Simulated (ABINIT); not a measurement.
TaS2:

```
CELL_PARAMETERS angstrom
1.66881 0.96349 6.32841
-1.66881 0.96349 6.32841
0.00000 -1.92698 6.32841
ATOMIC_POSITIONS crystal
Ta 0.16675 0.16675 0.16675
S 0.41845 0.41845 0.41845
S 0.58181 0.58181 0.58181
```

Measurements of this composition are mostly on another form, of space group No. 194.

- Program: ABINIT 10.8.3 (patched build)
- Task: single point
- Functional: PBE
- Potentials or basis: JTH PAW PBE v2.0
- Cutoff: 544 eV
- k mesh: 9 × 9 × 9
- Occupations: fermi-dirac, width 0.05 eV
- Spin: no spin polarisation

On this cell: pressure 1.3 GPa; largest force 0.185 eV/Å; band gap on the k mesh none (metal or under the smearing width).

The same run follows on a disturbed copy (atoms moved at random, drawn with an rms of 0.05 Å):

```
Ta S
1.0
     1.66881    0.96349    6.32841
    -1.66881    0.96349    6.32841
     0.00000   -1.92698    6.32841
Ta S
1 2
Direct
  0.16365 0.16694 0.16935
  0.43277 0.41370 0.41052
  0.57900 0.56938 0.59627
```

Question: What does the disturbed cell give?

Answer: The energy (extrapolated to zero smearing) moves by +5.8 meV/atom; pressure 2.0 GPa; largest force 0.514 eV/Å; band gap on the k mesh none (metal or under the smearing width).

Forces on the atoms (eV/Å):
```
Ta   0.429 -0.035  0.102
S   -0.278 -0.191 -0.388
S   -0.151  0.226  0.286
```

Stress tensor (GPa, compression positive):
```
1.17 0.41 0.51
0.41 1.26 1.64
0.51 1.64 3.59
```

Of two timed runs behind this (PBE single point; inputs of 3 atoms), the shorter took 5.6 min of wall time and the longer 23 min, on one thread of Arm Neoverse V1. Launch command: `abinit run.abi > log 2>&1`. The hosts were shared with other jobs.
